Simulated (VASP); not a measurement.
# SrO (Fm-3m) in VASP: notebook

Runs on SrO. Level: PBE. Tasks: single point.

Everything below comes from runs of VASP 6.6.1. Logs are shortened: lines on timing, memory, paths and dates and some standing lists are left out, and cuts for length are marked.

**1. The structure**

Symmetry: Fm-3m, No. 225, cubic system. Conventional cell: a = 5.133 Å, b = 5.133 Å, c = 5.133 Å, α = 90.00°, β = 90.00°, γ = 90.00°. Sr (site symmetry m-3m) has 6 O at 2.57 Å as nearest neighbours. Around O (site symmetry m-3m) lie 6 Sr at 2.57 Å.

**2. Single point, PBE**

Input file INCAR:

```
SYSTEM = SrO
  PREC = Accurate
  ENCUT = 900
  EDIFF = 1E-7
  ISMEAR = 0
  SIGMA = 0.05
  LREAL = .FALSE.
  LASPH = .TRUE.
  NELM = 100
  ALGO = Normal
  ISIF = 2
  LWAVE = .FALSE.
  LCHARG = .FALSE.
  GGA = PE
  ADDGRID = .FALSE.
```

Input file KPOINTS:

```
Automatic mesh
0
G
  13 13 13
  0 0 0
```

Input file POSCAR:

```
SrO
1.0
    0.0000000000      2.5663000000      2.5663000000
    2.5663000000      0.0000000000      2.5663000000
    2.5663000000      2.5663000000      0.0000000000
Sr O
1 1
Direct
    0.5000000000      0.5000000000      0.5000000000
    0.0000000000      0.0000000000      0.0000000000
```

Potentials or basis: VASP PAW PBE potentials, release 64 (Sr_sv, O_h).

Started as:

```sh
$ cat potpaw_PBE.64/Sr_sv/POTCAR potpaw_PBE.64/O_h/POTCAR > POTCAR
$ mpirun -np 1 vasp_std > vasp.out
```

OUTCAR:

```text
SYSTEM = SrO
   PREC = Accurate
   ENCUT = 900
   EDIFF = 1E-7
   ISMEAR = 0
   LREAL = .FALSE.
   LASPH = .TRUE.
   NELM = 100
   ISIF = 2
   GGA = PE

 Found     84 irreducible k-points:

 Following reciprocal coordinates:
            Coordinates               Weight
  0.000000  0.000000  0.000000      1.000000
  0.076923  0.000000  0.000000      8.000000
  0.153846  0.000000  0.000000      8.000000
  0.230769  0.000000  0.000000      8.000000
  0.307692  0.000000  0.000000      8.000000
  0.384615  0.000000  0.000000      8.000000
   k-points           NKPTS =     84   k-points in BZ     NKDIM =     84   number of bands    NBANDS=     12
   number of dos      NEDOS =    301   number of ions     NIONS =      2
   total plane-waves  NPLWV =  46656
   dimension x,y,z NGX =    36 NGY =   36 NGZ =   36
   dimension x,y,z NGXF=    72 NGYF=   72 NGZF=   72
   ions per type =               1   1
   NGX,Y,Z   is equivalent  to a cutoff of  16.49, 16.49, 16.49 a.u.
   NGXF,Y,Z  is equivalent  to a cutoff of  32.98, 32.98, 32.98 a.u.
 SYSTEM =  SrO
   PREC   = accura    normal or accurate (medium, high low for compatibility)
   ISTART =      0    job   : 0-new  1-cont  2-samecut
   ICHARG =      2    charge: 1-file 2-atom 10-const
   ISPIN  =      1    spin polarized calculation?
   LNONCOLLINEAR =      F non collinear calculations
   LSORBIT =      F    spin-orbit coupling
   LASPH  =      T    aspherical Exc in radial PAW
   ENCUT  =  900.0 eV  66.15 Ry    8.13 a.u.   8.88  8.88  8.88*2*pi/ulx,y,z
   NELM   =    100;   NELMIN=  2; NELMDL= -5     # of ELM steps
   EDIFF  = 0.1E-06   stopping-criterion for ELM
   LREAL  =      F    real-space projection
   EDIFFG = 0.1E-05   stopping-criterion for IOM
   NSW    =      0    number of steps for IOM
   IBRION =     -1    ionic relax: 0-MD 1-quasi-New 2-CG
   NFREE  =      0    steps in history (QN), initial steepest desc. (CG)
   ISIF   =      2    stress and relaxation
   ISYM   =      2    0-nonsym 1-usesym 2-fastsym
   POTIM  = 0.5000    time-step for ionic-motion
   TEBEG  =    0.0;   TEEND  =   0.0 temperature during run
   PSTRESS=    0.0 pullay stress
   NELECT =      16.0000    total number of electrons
   NUPDOWN=      -1.0000    fix difference up-down
   EMIN   =  10.00;   EMAX   =-10.00  energy-range for DOS
   EFERMI =   0.00;   METHOD = LEGACY
   ISMEAR =     0;   SIGMA  =   0.05  broadening in eV -4-tet -1-fermi 0-gaus
   EFERMI_NEDOS =   21; number of points for ismear=-14 and -15
   IALGO  =     38    algorithm
   IMIX   =      4    mixing-type and parameters
     AMIX     =   0.40;   BMIX     =  1.00
     AMIX_MAG =   1.60;   BMIX_MAG =  1.00
  volume/ion in A,a.u.               =      16.90       114.06
  Fermi-wavevector in a.u.,A,eV,Ry     =   1.275843  2.410995 22.147245  1.627777
  Thomas-Fermi vector in A             =   2.408533
   LORBIT       =      0    0 simple, 1 ext, 2 COOP (PROOUT), +10 PAW based schemes
   GGA     = PE    functional components
   LHFCALC =     F    Hartree Fock is set to
   AEXX    =    0.0000 exact exchange contribution
   IVDW    =     0    specifies the selected vdW correction
   LEPSILON=     F    determine dielectric tensor
   LRPA    =     F    only Hartree local field effects (RPA)
 non-spin polarized calculation
 Gauss-broadening in eV      SIGMA  =   0.05
  energy-cutoff  :      900.00
  volume of cell :       33.80
 maximum number of plane-waves:      2094
   NGX = 17   NGY = 17   NGZ = 17

 number of electron      16.0000002 magnetization

 Free energy of the ion-electron system (eV)
  ---------------------------------------------------
  ext. energy  EPLUGINS =         0.00000000
  ---------------------------------------------------
  free energy    TOTEN  =       -12.04311234 eV

  energy without entropy =      -12.04311234  energy(sigma->0) =      -12.04311234

 E-fermi :   2.1559     XC(G=0): -10.0544

 val. band max:        1.9151187425   @ k =   0.0000   0.0000   0.0000
 cond. band min:       5.2077574618   @ k =   0.4615   0.4615   0.0000
 fundamental gap:      3.2926387193
 Fermi energy:         2.1559447768

 k-point     1 :       0.0000    0.0000    0.0000
  band No.  band energies     occupation
      1     -30.4526      2.00000
      2     -13.1811      2.00000
      3     -12.0850      2.00000
      4     -12.0850      2.00000
      5     -12.0850      2.00000
      6       1.9151      2.00000
      7       1.9151      2.00000
      8       1.9151      2.00000
      9       5.9406      0.00000
     10       8.1406      0.00000
     11       8.1406      0.00000
     12       8.1406      0.00000

 k-point     2 :       0.0769    0.0000    0.0000
  band No.  band energies     occupation
      1     -30.4447      2.00000
      2     -13.3450      2.00000
      3     -12.0898      2.00000
      4     -12.0898      2.00000
      5     -11.9406      2.00000
      6       1.7253      2.00000
      7       1.8355      2.00000
      8       1.8355      2.00000
      9       6.2246      0.00000
     10       8.0700      0.00000
     11       8.2586      0.00000
     12       8.2586      0.00000

 k-point     3 :       0.1538    0.0000    0.0000
  band No.  band energies     occupation
      1     -30.4225      2.00000
      2     -13.6829      2.00000
      3     -12.1031      2.00000
      4     -12.1031      2.00000
      5     -11.6569      2.00000
      6       1.2773      2.00000
      7       1.6264      2.00000
      8       1.6264      2.00000
      9       6.9471      0.00000
     10       7.9544      0.00000
     11       8.6010      0.00000
     12       8.6010      0.00000

 k-point     4 :       0.2308    0.0000    0.0000
  band No.  band energies     occupation
      1     -30.3910      2.00000
      2     -14.0407      2.00000
      3     -12.1218      2.00000
      4     -12.1218      2.00000
      5     -11.3758      2.00000
      6       0.7592      2.00000
      7       1.3557      2.00000
      8       1.3557      2.00000
      9       7.8395      0.00000
     10       7.9985      0.00000
     11       9.1294      0.00000
     12       9.1294      0.00000

 k-point     5 :       0.3077    0.0000    0.0000
  band No.  band energies     occupation
      1     -30.3573      2.00000
      2     -14.3516      2.00000
      3     -12.1413      2.00000
      4     -12.1413      2.00000
      5     -11.1465      2.00000
      6       0.2910      2.00000
      7       1.0928      2.00000
      8       1.0928      2.00000
      9       8.0558      0.00000
     10       8.9268      0.00000
     11       9.7652      0.00000
     12       9.7652      0.00000

 k-point     6 :       0.3846    0.0000    0.0000
  band No.  band energies     occupation
      1     -30.3290      2.00000
      2     -14.5784      2.00000
      3     -12.1573      2.00000
      4     -12.1573      2.00000
      5     -10.9873      2.00000
      6      -0.0566      2.00000
      7       0.8905      2.00000
      8       0.8905      2.00000
      9       8.2850      0.00000
     10       9.8097      0.00000
     11      10.3679      0.00000
     12      10.3679      0.00000

 [... further k-points ...]
[... 5 lines left out ...]
  --------------------------------------------------------------------------------------
  -------------------------------------------------------------------------------------
  Total        0.7595578      0.7595578      0.7595578      0.0000000      0.0000000     -0.0000000
  in kB       36.0013788     36.0013788     36.0013788      0.0000000      0.0000000     -0.0000000
  external PRESSURE =      36.0013788 kB  Pullay stress =       0.0000000 kB

 VOLUME and BASIS-vectors are now :
 -----------------------------------------------------------------------------
  energy-cutoff  :      900.00
  volume of cell :       33.80
      direct lattice vectors                 reciprocal lattice vectors
     0.000000000  2.566300000  2.566300000    -0.194833028  0.194833028  0.194833028
     2.566300000  0.000000000  2.566300000     0.194833028 -0.194833028  0.194833028
     2.566300000  2.566300000  0.000000000     0.194833028  0.194833028 -0.194833028

 POSITION                                       TOTAL-FORCE (eV/Angst)
 -----------------------------------------------------------------------------------
      2.56630      2.56630      2.56630         0.000000     -0.000000     -0.000000
      0.00000      0.00000      0.00000        -0.000000      0.000000      0.000000
 -----------------------------------------------------------------------------------
    total drift:                                0.000000      0.000000      0.000000

  FREE ENERGIE OF THE ION-ELECTRON SYSTEM (eV)
  ---------------------------------------------------
  free  energy   TOTEN  =       -12.0431123408 eV

  energy  without entropy=      -12.0431123408  energy(sigma->0) =      -12.04311234
```

It took 85 s on 1 thread of Intel Xeon Platinum 8375C at 2.90GHz (Ice Lake), shared host; peak memory 0.26 GiB.

The run converged, but some of its settings lie outside the range that counts as converged, so its numbers aren't taken as properties of the crystal.

What came out:

```
Free energy            : -12.0431 eV
Pressure               : 3.6 GPa
Band gap on the k mesh : 3.29 eV, indirect (least direct gap 3.38 eV)
```

Caveat: the cutoff is under 1.25 times the usual one of these potentials, so pressure, stress and relaxed cells hold a basis-set (Pulay) error; an odd mesh through Γ misses points on the zone boundary, where band edges often lie.

**3. Single point, PBE**

INCAR, as its differences from that of step 2:

```diff
@@ -2,3 +2,3 @@
   PREC = Accurate
-  ENCUT = 900
+  ENCUT = 1400
   EDIFF = 1E-7
```

Input file KPOINTS:

```
Automatic mesh
0
G
  11 11 11
  0 0 0
```

POSCAR is that of step 2.

Potentials or basis: VASP PAW PBE potentials, release 64 (Sr_sv, O_h).

Started as:

```sh
$ cat potpaw_PBE.64/Sr_sv/POTCAR potpaw_PBE.64/O_h/POTCAR > POTCAR
$ mpirun -np 1 vasp_std > vasp.out
```

OUTCAR:

```text
SYSTEM = SrO
   PREC = Accurate
   ENCUT = 1400
   EDIFF = 1E-7
   ISMEAR = 0
   LREAL = .FALSE.
   LASPH = .TRUE.
   NELM = 100
   ISIF = 2
   GGA = PE

 Found     56 irreducible k-points:

 Following reciprocal coordinates:
            Coordinates               Weight
  0.000000  0.000000  0.000000      1.000000
  0.090909  0.000000  0.000000      8.000000
  0.181818  0.000000  0.000000      8.000000
  0.272727  0.000000  0.000000      8.000000
  0.363636  0.000000  0.000000      8.000000
  0.454545  0.000000  0.000000      8.000000
   k-points           NKPTS =     56   k-points in BZ     NKDIM =     56   number of bands    NBANDS=     12
   number of dos      NEDOS =    301   number of ions     NIONS =      2
   total plane-waves  NPLWV = 110592
[... 161 lines left out ...]

 [... further k-points ...]
[... 5 lines left out ...]
  --------------------------------------------------------------------------------------
  -------------------------------------------------------------------------------------
  Total        0.8101873      0.8101873      0.8101873      0.0000000     -0.0000000      0.0000000
  in kB       38.4011056     38.4011056     38.4011056      0.0000000     -0.0000000      0.0000000
  external PRESSURE =      38.4011056 kB  Pullay stress =       0.0000000 kB

 VOLUME and BASIS-vectors are now :
 -----------------------------------------------------------------------------
  energy-cutoff  :     1400.00
  volume of cell :       33.80
      direct lattice vectors                 reciprocal lattice vectors
     0.000000000  2.566300000  2.566300000    -0.194833028  0.194833028  0.194833028
     2.566300000  0.000000000  2.566300000     0.194833028 -0.194833028  0.194833028
     2.566300000  2.566300000  0.000000000     0.194833028  0.194833028 -0.194833028

 POSITION                                       TOTAL-FORCE (eV/Angst)
 -----------------------------------------------------------------------------------
      2.56630      2.56630      2.56630         0.000000      0.000000      0.000000
      0.00000      0.00000      0.00000        -0.000000     -0.000000     -0.000000
 -----------------------------------------------------------------------------------
    total drift:                               -0.000000     -0.000000     -0.000000

  FREE ENERGIE OF THE ION-ELECTRON SYSTEM (eV)
  ---------------------------------------------------
  free  energy   TOTEN  =       -12.0439008007 eV

  energy  without entropy=      -12.0439008007  energy(sigma->0) =      -12.04390080
```

OSZICAR:

```text
N       E                     dE             d eps       ncg     rms          rms(c)
DAV:   1     0.128747246614E+03    0.12875E+03   -0.14392E+04  1344   0.275E+03
DAV:   2    -0.187410309175E+01   -0.13062E+03   -0.11870E+03  1776   0.371E+02
DAV:   3    -0.137691258885E+02   -0.11895E+02   -0.11692E+02  1792   0.924E+01
DAV:   4    -0.142310224913E+02   -0.46190E+00   -0.46145E+00  1884   0.155E+01
DAV:   5    -0.142359734141E+02   -0.49509E-02   -0.49504E-02  1680   0.203E+00    0.168E+01
DAV:   6    -0.121384242012E+02    0.20975E+01   -0.10168E+01  1640   0.242E+01    0.210E+01
DAV:   7    -0.120523867499E+02    0.86037E-01   -0.69649E-01  1648   0.745E+00    0.116E+01
DAV:   8    -0.120427761151E+02    0.96106E-02   -0.15567E-01  1532   0.463E+00    0.153E+00
DAV:   9    -0.120430504061E+02   -0.27429E-03   -0.15817E-02  2028   0.111E+00    0.230E-01
DAV:  10    -0.120437586046E+02   -0.70820E-03   -0.14703E-03  1412   0.392E-01    0.579E-02
DAV:  11    -0.120438965699E+02   -0.13797E-03   -0.13173E-04  1640   0.109E-01    0.796E-02
DAV:  12    -0.120439005342E+02   -0.39643E-05   -0.22885E-05  1756   0.452E-02    0.167E-02
DAV:  13    -0.120439007856E+02   -0.25142E-06   -0.28239E-06  1624   0.181E-02    0.118E-02
DAV:  14    -0.120439008007E+02   -0.15081E-07   -0.20435E-07  1432   0.515E-03
   1 F= -.12043901E+02 E0= -.12043901E+02  d E =-.334041E-20
```

It took 3.5 min on 1 thread of Intel Xeon Platinum 8375C at 2.90GHz (Ice Lake), shared host; peak memory 0.39 GiB.

The run converged, but some of its settings lie outside the range that counts as converged, so its numbers aren't taken as properties of the crystal.

Results:

```yaml
Free_energy: -12.0439 eV
Pressure: 3.8 GPa
Band_gap_on_the_k_mesh: 3.30 eV, indirect (least direct gap 3.39 eV)
```

Caveat: an odd mesh through Γ misses points on the zone boundary, where band edges often lie.

**4. Single point, PBE**

INCAR, as its differences from that of step 3:

```diff
@@ -2,3 +2,3 @@
   PREC = Accurate
-  ENCUT = 1400
+  ENCUT = 1100
   EDIFF = 1E-7
```

Input file KPOINTS:

```
Automatic mesh
0
G
  13 13 13
  0 0 0
```

POSCAR is that of step 3.

Started as:

```sh
$ cat potpaw_PBE.64/Sr_sv/POTCAR potpaw_PBE.64/O_h/POTCAR > POTCAR
$ mpirun -np 1 vasp_std > vasp.out
```

It took 2.7 min on 1 thread of Intel Xeon Platinum 8375C at 2.90GHz (Ice Lake), shared host; peak memory 0.32 GiB.

The run converged, but some of its settings lie outside the range that counts as converged, so its numbers aren't taken as properties of the crystal.

Results:

```yaml
Free_energy: -12.0437 eV
Pressure: 3.9 GPa
Band_gap_on_the_k_mesh: 3.29 eV, indirect (least direct gap 3.38 eV)
```

Caveat: an odd mesh through Γ misses points on the zone boundary, where band edges often lie.

**5. Single point, PBE**

INCAR, as its differences from that of step 4:

```diff
@@ -2,3 +2,3 @@
   PREC = Accurate
-  ENCUT = 1100
+  ENCUT = 400
   EDIFF = 1E-7
```

Input file KPOINTS:

```
Automatic mesh
0
G
  5 5 5
  0 0 0
```

POSCAR is that of step 4.

Started as:

```sh
$ cat potpaw_PBE.64/Sr_sv/POTCAR potpaw_PBE.64/O_h/POTCAR > POTCAR
$ mpirun -np 1 vasp_std > vasp.out
```

Run time: 10 s. Hardware: 1 thread of Intel Xeon Platinum 8375C at 2.90GHz (Ice Lake), shared host; peak memory 0.13 GiB.

The run converged, but a check on its numbers failed (symmetry, net force, bounds or a known fault of this set-up), so they aren't taken as properties of the crystal.

Caveat: the k mesh is coarse (spacing up to 0.42 Å⁻¹), so the values aren't converged; the cutoff lies under the usual one of these potentials, so the numbers hold a large basis-set error; the pressure on the cell as given is tens of GPa; an odd mesh through Γ misses points on the zone boundary, where band edges often lie.

**6. The reference run**

An earlier run on the cell as given: functional PBEsol; potentials or basis VASP PAW PBE potentials, release 64 (Sr_sv, O); cutoff 520 eV; k mesh 9 × 9 × 9; occupations fermi-dirac, width 0.05 eV; no spin polarisation.

* Pressure: 0.1 GPa
* Band gap on the k mesh: 3.21 eV, indirect (least direct gap 3.30 eV)
